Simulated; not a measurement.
# CdS (Greenockite) (P6_3mc): further runs, part 2 of 2

Earlier steps stand in the parts before.

## Step 5: Band structure, r2SCAN

input.yaml

```yaml
crystal:
  lattice:
    - [4.15, 0.0, 0.0]
    - [-2.075, 3.5940054257, 0.0]
    - [0.0, 0.0, 6.737]
  atoms:
    - { symbol: Cd, position: [0.6666666667, 0.3333333333, 0.5] }
    - { symbol: Cd, position: [0.3333333333, 0.6666666667, 0.0] }
    - { symbol: S, position: [0.6666666667, 0.3333333333, 0.875] }
    - { symbol: S, position: [0.3333333333, 0.6666666667, 0.375] }
hamiltonian:
  xc: r2scan
  pseudopotentials: { kind: paw }
kpoints:
  mp_grid: { grid: [7, 7, 4] }
  band_path:
    path:
      - [[0.0, 0.0, 0.0], [0.5, 0.0, 0.0], [0.3333333333, 0.3333333333, 0.0], [0.0, 0.0, 0.0], [0.0, 0.0, 0.5], [0.5, 0.0, 0.5], [0.3333333333, 0.3333333333, 0.5], [0.0, 0.0, 0.5]]
      - [[0.5, 0.0, 0.5], [0.5, 0.0, 0.0]]
      - [[0.3333333333, 0.3333333333, 0.0], [0.3333333333, 0.3333333333, 0.5]]
    npoints: 14
scf:
  occupations: { method: fermi_dirac, width: 0.05 }
  n_extra_bands: 10
output:
  forces: true
  stress: true
  eigenvalues: true
  fatbands: false
```

Potentials or basis: built-in PAW.

The run is started by

```sh
$ dft run input.yaml --threads 2 --pin off --max-ram 5632MiB --backend cpu --events-out ev --progress --plain --runs-dir out
```

The program printed:

```text
Warning: RAYON_NUM_THREADS=2 ignored (pool sized by the plan → 2); use --threads N
scf.n_extra_bands = 10 over 26 filled bands (N_el = 52.0): the run solves 36 bands
Engine: dft, x86_64-unknown-linux-gnu
Pseudopotentials: kind: paw
Pseudopotential: Cd, paw, valence charge 20, recommended cutoff 500 eV (meta_gga), Cd.paw
Pseudopotential: S, paw, valence charge 6, recommended cutoff 500 eV (meta_gga), S.paw
Functional definition: r2SCAN
  parameter k0 = 0.174
  parameter k1 = 0.065
  parameter a1 = 4.9479
  exchange = r2scan_x(k0 = k0, k1 = k1, a1 = a1)
  correlation = r2scan_c
Crystal: 4 atoms, lattice volume = 100.483 Å³
Basis set: ecut = 500 eV, 2539 PW (Γ), exchange–correlation on 128×128×200 points (64 copies of the dense FFT grid, shifted against one another)
Bands: 36, of which v1, the nominal top of the filled ones, is band 26 counted from 1 (25 counted from 0)
Symmetry: 12 space group operations
Space group: P63mc (ITA 186), of the structure as read, at distance tolerance 4.6e-5 Å
k-points: 24 of 196 (time reversal used)
Non-local potential: Cd, projectors of the file, l = 0: 3, l = 1: 2, l = 2: 2, l = 3: 1
Non-local potential: S, projectors of the file, l = 0: 2, l = 1: 2, l = 2: 2
PAW form: soft (Blöchl's): semilocal exchange-correlation on the pseudo side does not see the compensation charge
PAW frozen core: Cd, regenerated for the run's functional (the file was generated under x = pbe(κ = 0.804, μ = 0.2195149727645171), c = pbe(β = 0.06672455060314922))
PAW frozen core: S, regenerated for the run's functional (the file was generated under x = pbe(κ = 0.804, μ = 0.2195149727645171), c = pbe(β = 0.06672455060314922))
PAW one-centre angular grid: Cd, 590 points (default); XC on 160 Gauss nodes
PAW one-centre angular grid: S, 302 points (default); XC on 160 Gauss nodes
Initial density: superposition of atomic densities (neutral atoms: chi_scale 0, normalization atom), corrected by the library's trained network
Initial wavefunctions: pseudopotential atomic-orbital guess
Functional: x = r2scan, c = r2scan; τ floored in thin density (d = 2e-4 eV/Å³)
SCF iter   1: F=—  HF=-18351.204134 eV  |F-HF|=—  |Δ(HF+E_count)|=         —  Δρ=6.02e-3  dr2=1.93e-2  dr2_τ=3.23e-2  ethr=1.77e-3  ⟨swp⟩=6.4  Hψ=3719  notcnv=0  defer=10
preconditioner: auto → Resta (q_TF=auto, 2.445 Å⁻¹)  ε∞=3.6  [insulator: Δε(μ)=1.632 eV  Ē_g=13.859 eV  σ=0.050 eV  W_gap=1.00  n_scr=22 (ndim 8)  ℏωp=22.2 eV  f_vac=0.131  D(μ)=0.00/eV (n_scr^D=0)  ε∞_Penn≈3.6]
SCF iter   2: F=—  HF=-18351.225658 eV  |F-HF|=—  |Δ(HF+E_count)|=   2.15e-2  Δρ=3.37e-3  dr2=4.81e-3  dr2_τ=9.45e-4  ethr=3.71e-5  ⟨swp⟩=3.0  Hψ=1847  notcnv=0  defer=64
SCF iter   3: F=—  HF=-18351.227757 eV  |F-HF|=—  |Δ(HF+E_count)|=   2.10e-3  Δρ=7.78e-4  dr2=4.18e-4  dr2_τ=2.42e-5  ethr=9.25e-6  ⟨swp⟩=1.0  Hψ=801  notcnv=0  defer=64
SCF iter   4: F=—  HF=-18351.227918 eV  |F-HF|=—  |Δ(HF+E_count)|=   1.61e-4  Δρ=1.36e-4  dr2=1.79e-5  dr2_τ=1.17e-6  ethr=8.04e-7  ⟨swp⟩=3.0  Hψ=1445  notcnv=0  defer=64
SCF iter   5: F=—  HF=-18351.227968 eV  |F-HF|=—  |Δ(HF+E_count)|=   5.05e-5  Δρ=4.40e-5  dr2=2.10e-6  dr2_τ=8.28e-8  ethr=3.44e-8  ⟨swp⟩=2.0  Hψ=1193  notcnv=0  defer=64
SCF iter   6: F=-18351.227970 eV  HF=-18351.227970 eV  |F-HF|=3.61e-8  |Δ(HF+E_count)|=   1.50e-6  Δρ=7.39e-6  dr2=7.76e-8  dr2_τ=4.06e-9  ethr=1.92e-10  ⟨swp⟩=8.2  Hψ=4306  notcnv=0
SCF 1 converged in 6 iterations: F = -18351.227970 eV  dr2 = 7.76e-8
NSCF: frozen V_eff on 129 k-points
SCF converged after 6 iterations
Free energy (F): -18351.227970 eV
Harris-Foulkes:  -18351.227970 eV  (|F-HF|=3.61e-8)
Internal energy: -18351.227970 eV  (E = F + TS)
E sigma→0 (E₀):  -18351.227970 eV
Fermi energy:    7.322302 eV
--- Per-component energies (eV) ---
  E_band       = -1075.449138
  E_kinetic    = 1224.056071
  E_local      = -8076.650903  (includes V_loc(G=0)·N_el)
  E_nonlocal   = 126.314065
  E_hartree    = 3710.684487
  E_xc         = -520.068877
  E_vxc        = -680.617244  (∫ρ·V_xc dr)
  E_paw        = -9431.821526  (= ΣΔE_a)
  E_vpaw       = -1133.368385  (= ΣTr[D̂ρ^β])
  E_aug_tail   = 0.000013  (compensation charges beyond the density's cutoff)
  E_vtau       = 43.446811  (kinetic-family band-sum trace: ∫τ·v_τ [+ j·A + Jᵃ·Aᵃ] dr)
  E_ewald      = -5382.392226
  E_core_change = -1.349075  (= ΣΔE_core)
  E_smearing   = -0.000000  (= −TS)
  E_closure    = 0.000000  (closes the sum)
  Σ components = -18351.227970   (vs F -18351.227970, Δ=0.00e0)
--- Forces (eV/Å), atoms counted from 1 ---
  atom   1  Cd    -0.00000000    -0.00000000    -0.07123273
  atom   2  Cd    -0.00000000     0.00000000    -0.07123273
  atom   3  S     -0.00000000    -0.00000000     0.07118793
  atom   4  S      0.00000000     0.00000000     0.07118793
  max |Σ_I F_I| component: 8.96e-5 eV/Å
--- Stress (GPa, compression-positive) ---
        0.488100       0.000000      -0.000000
        0.000000       0.488100      -0.000000
       -0.000000      -0.000000       1.078806
  P = ⅓ Tr σ = 0.6850 GPa (6.850 kbar)
--- Band table (eV; the first three rows and the last of 24) ---
  k-point 0: bands = ["-97.5844", "-97.5844", "-57.7481", "-57.7481", "-57.7480", "-57.7480", "-57.7480", "-57.7474", "-6.3229", "-5.8946", "-1.4764", "-1.4541", "-1.4541", "-1.3625", "-1.3625", "-1.0316", "-1.0316", "-0.9429", "-0.9429", "-0.5975", "2.0850", "5.6950", "5.6950", "6.4204", "6.4632", "6.4632", "8.1208", "9.7213", "13.4464", "13.4464", "13.7860", "14.5810", "14.5810", "14.5885", "16.7694", "16.7694"]
  k-point 1: bands = ["-97.5844", "-97.5844", "-57.7481", "-57.7481", "-57.7480", "-57.7480", "-57.7479", "-57.7474", "-6.2586", "-5.9548", "-1.4439", "-1.4439", "-1.4260", "-1.3793", "-1.3793", "-1.0159", "-1.0159", "-0.9531", "-0.9531", "-0.8662", "2.7051", "5.4772", "5.8016", "5.8016", "6.3443", "6.3443", "8.9619", "9.7970", "13.2709", "13.5072", "13.5072", "13.9809", "14.2721", "14.2721", "17.2667", "17.2667"]
  k-point 2: bands = ["-97.5844", "-97.5844", "-57.7481", "-57.7481", "-57.7481", "-57.7481", "-57.7477", "-57.7477", "-6.1047", "-6.1047", "-1.4148", "-1.4148", "-1.4148", "-1.4148", "-1.2342", "-1.2342", "-0.9818", "-0.9818", "-0.9818", "-0.9818", "4.0225", "4.0225", "6.0668", "6.0668", "6.0668", "6.0668", "9.7644", "9.7644", "13.0926", "13.0926", "13.7830", "13.7830", "13.7830", "13.7830", "18.0854", "18.0854"]
  k-point 23: bands = ["-97.5844", "-97.5844", "-57.7485", "-57.7485", "-57.7483", "-57.7483", "-57.7476", "-57.7476", "-5.8110", "-5.8110", "-1.2842", "-1.2842", "-1.2490", "-1.2490", "-1.0529", "-1.0529", "-0.9899", "-0.9899", "-0.4891", "-0.4891", "2.5209", "2.5209", "4.1852", "4.1852", "5.3183", "5.3183", "11.2623", "11.2623", "12.8485", "12.8485", "13.4751", "13.4751", "15.6256", "15.6256", "17.3860", "17.3860"]
```

Wall time 33 s (2 threads of Intel Xeon at 2.50GHz (Skylake/Cascade Lake), shared host); peak memory 0.7 GiB.

What came out:

```yaml
Free_energy: -18351.2280 eV
Pressure: 0.7 GPa
Largest_force: 0.071 eV/Å
Band_gap_on_the_k_mesh: 1.66 eV, direct
Band_gap_along_the_path: 1.66 eV, direct
```

Forces on the atoms (eV/Å):
```
Cd   0.000  0.000 -0.071
Cd   0.000  0.000 -0.071
S    0.000  0.000  0.071
S    0.000  0.000  0.071
```

Stress tensor (GPa, compression positive):
```
0.49 0.00 0.00
0.00 0.49 0.00
0.00 0.00 1.08
```

Levels at the corners of the path, in eV from the valence-band top:
| point | band 23 | band 24 | band 25 | band 26 | band 27 | band 28 | band 29 | band 30 |
| --- | --- | --- | --- | --- | --- | --- | --- | --- |
| Γ | -0.77 | -0.04 | 0.00 | 0.00 | 1.66 | 3.26 | 6.98 | 6.98 |
| M | -2.66 | -1.88 | -1.30 | -0.74 | 4.17 | 4.26 | 5.42 | 6.87 |
| K | -3.11 | -1.86 | -1.86 | -1.62 | 4.91 | 5.59 | 5.59 | 7.46 |
| Γ | -0.77 | -0.04 | 0.00 | 0.00 | 1.66 | 3.26 | 6.98 | 6.98 |
| A | -0.40 | -0.40 | -0.40 | -0.40 | 3.30 | 3.30 | 6.63 | 6.63 |
| L | -1.34 | -1.34 | -1.33 | -1.33 | 3.88 | 3.88 | 5.82 | 5.82 |
| H | -2.43 | -2.43 | -1.12 | -1.12 | 4.88 | 4.88 | 6.40 | 6.40 |
| A | -0.40 | -0.40 | -0.40 | -0.40 | 3.30 | 3.30 | 6.63 | 6.63 |
| L | -1.34 | -1.34 | -1.33 | -1.33 | 3.88 | 3.88 | 5.82 | 5.82 |
| M | -2.66 | -1.88 | -1.30 | -0.74 | 4.17 | 4.26 | 5.42 | 6.87 |
| K | -3.11 | -1.86 | -1.86 | -1.62 | 4.91 | 5.59 | 5.59 | 7.46 |
| H | -2.43 | -2.43 | -1.12 | -1.12 | 4.88 | 4.88 | 6.40 | 6.40 |

Caveat: the PAW data sets come from PBE, with cores solved anew for the run's functional, which leaves a small shift of forces and pressure.

## Step 6: Band structure, PBE

input.yaml, as its differences from that of step 5:

```diff
@@ -11,3 +11,3 @@
 hamiltonian:
-  xc: r2scan
+  xc: pbe
   pseudopotentials: { kind: paw }
@@ -29 +29,5 @@
   fatbands: false
+  write_density: true
+  write_potential: true
+  elf: true
+  volumetric_format: npy
```

Potentials or basis: built-in PAW.

The run is started by

```sh
$ dft run input.yaml --threads 2 --pin off --max-ram 5632MiB --backend cpu --events-out ev --progress --plain --runs-dir out
```

It took 26 s on 2 threads of Intel Xeon at 2.50GHz (Skylake/Cascade Lake), shared host; peak memory 0.53 GiB.

Results (log left out):

```yaml
Free_energy: -18315.6378 eV
Pressure: 2.1 GPa
Largest_force: 0.068 eV/Å
Band_gap_on_the_k_mesh: 1.20 eV, direct
Band_gap_along_the_path: 1.20 eV, direct
```

Forces in eV/Å, atoms in the order of the input:
```
Cd   0.000  0.000 -0.068
Cd   0.000  0.000 -0.068
S    0.000  0.000  0.068
S    0.000  0.000  0.068
```

Stress tensor (GPa, compression positive):
```
1.86 0.00 0.00
0.00 1.86 0.00
0.00 0.00 2.50
```

Levels at the corners of the path, in eV from the valence-band top:
| point | band 24 | band 25 | band 26 | band 27 | band 28 | band 29 |
| --- | --- | --- | --- | --- | --- | --- |
| Γ | -0.04 | 0.00 | 0.00 | 1.20 | 2.79 | 6.46 |
| M | -1.84 | -1.28 | -0.73 | 3.70 | 3.89 | 5.11 |
| K | -1.83 | -1.83 | -1.59 | 4.65 | 5.07 | 5.07 |
| Γ | -0.04 | 0.00 | 0.00 | 1.20 | 2.79 | 6.46 |
| A | -0.39 | -0.39 | -0.39 | 2.84 | 2.84 | 6.17 |
| L | -1.32 | -1.31 | -1.31 | 3.48 | 3.48 | 5.39 |
| H | -2.37 | -1.10 | -1.10 | 4.39 | 4.39 | 6.09 |
| A | -0.39 | -0.39 | -0.39 | 2.84 | 2.84 | 6.17 |
| L | -1.32 | -1.31 | -1.31 | 3.48 | 3.48 | 5.39 |
| M | -1.84 | -1.28 | -0.73 | 3.70 | 3.89 | 5.11 |
| K | -1.83 | -1.83 | -1.59 | 4.65 | 5.07 | 5.07 |
| H | -2.37 | -1.10 | -1.10 | 4.39 | 4.39 | 6.09 |

## Step 7: The runs side by side

| task | level | spin | k mesh | cutoff (eV) | smearing | atoms under strain | points for each segment of the path | gap on the mesh (eV) | pressure (GPa) | largest force (eV/Å) |
| --- | --- | --- | --- | --- | --- | --- | --- | --- | --- | --- |
| elastic constants | LDA | off | 5 × 5 × 3 | 420 | fixed | relaxed | - | 0.91 | -3.1 | - |
| band structure | PBEsol | SOC, no magnetisation | 5 × 5 × 3 | 420 | fermi-dirac 0.05 eV | - | 14 | 1.04 | -1.0 | 0.06 |
| band structure | RPBE | off | 7 × 7 × 4 | 420 | fermi-dirac 0.05 eV | - | 14 | 1.38 | 4.3 | 0.07 |
| band structure | r2SCAN | off | 7 × 7 × 4 | 500 | fermi-dirac 0.05 eV | - | 14 | 1.66 | 0.7 | 0.07 |
| band structure | PBE | off | 7 × 7 × 4 | 420 | fermi-dirac 0.05 eV | - | 14 | 1.20 | 2.1 | 0.07 |

Alike in all rows: potentials or basis built-in PAW; cell as given.

On the cell as given the gap runs from 0.91 eV (LDA) to 1.66 eV (r2SCAN); the meshes differ, which moves gaps too. The pressure there spans -3.1 GPa (LDA) to 4.3 GPa (RPBE); a positive pressure means that this level wants a larger cell, a negative one a smaller.

Caveats: the PAW data sets come from PBE, with cores solved anew for the run's functional, which leaves a small shift of forces and pressure (some runs); the cell is more than 3 GPa from zero pressure, which shifts response properties (some runs); odd divisions of the mesh miss points on the zone boundary, where band edges often lie, so the gap on the mesh can be too wide (some runs).

Absolute energies hang on the potentials; compare differences alone.

## Step 8: Comparison with measurements

Step 2. Measured gap of CdS: 2.5809 eV (quoted in “Isotope dependence of band-gap energy”, 2008, arxiv:0807.2152). This calculation gives 0.91 eV (-1.67 eV). So large a miss can be the level of theory's own, or it may mean another phase, state or a wrong row. Spin-orbit coupling on Cd is left out. The value is that of LDA, without temperature or zero-point motion. Semilocal functionals fall short of measured gaps as a rule.

Step 3. Measured gap of CdS: 2.5809 eV (quoted in “Isotope dependence of band-gap energy”, 2008, arxiv:0807.2152). This calculation gives 1.04 eV (-1.54 eV). So large a miss can be the level of theory's own, or it may mean another phase, state or a wrong row. The value is that of PBEsol, without temperature or zero-point motion. Semilocal functionals fall short of measured gaps as a rule.

Step 4. Measured gap of CdS: 2.5809 eV (quoted in “Isotope dependence of band-gap energy”, 2008, arxiv:0807.2152). This calculation gives 1.38 eV (-1.20 eV). Spin-orbit coupling on Cd is left out. The value is that of RPBE, without temperature or zero-point motion. Semilocal functionals fall short of measured gaps as a rule.

Step 5. Measured gap of CdS: 2.5809 eV (quoted in “Isotope dependence of band-gap energy”, 2008, arxiv:0807.2152). This calculation gives 1.66 eV (-0.92 eV). Spin-orbit coupling on Cd is left out. The value is that of r2SCAN, without temperature or zero-point motion.

Step 6. Against the measured gap of CdS, 2.5809 eV (quoted in “Isotope dependence of band-gap energy”, 2008, arxiv:0807.2152), the calculated 1.20 eV is off by -1.38 eV. So large a miss can be the level of theory's own, or it may mean another phase, state or a wrong row. Spin-orbit coupling on Cd is left out. The value is that of PBE, without temperature or zero-point motion. Semilocal functionals fall short of measured gaps as a rule.
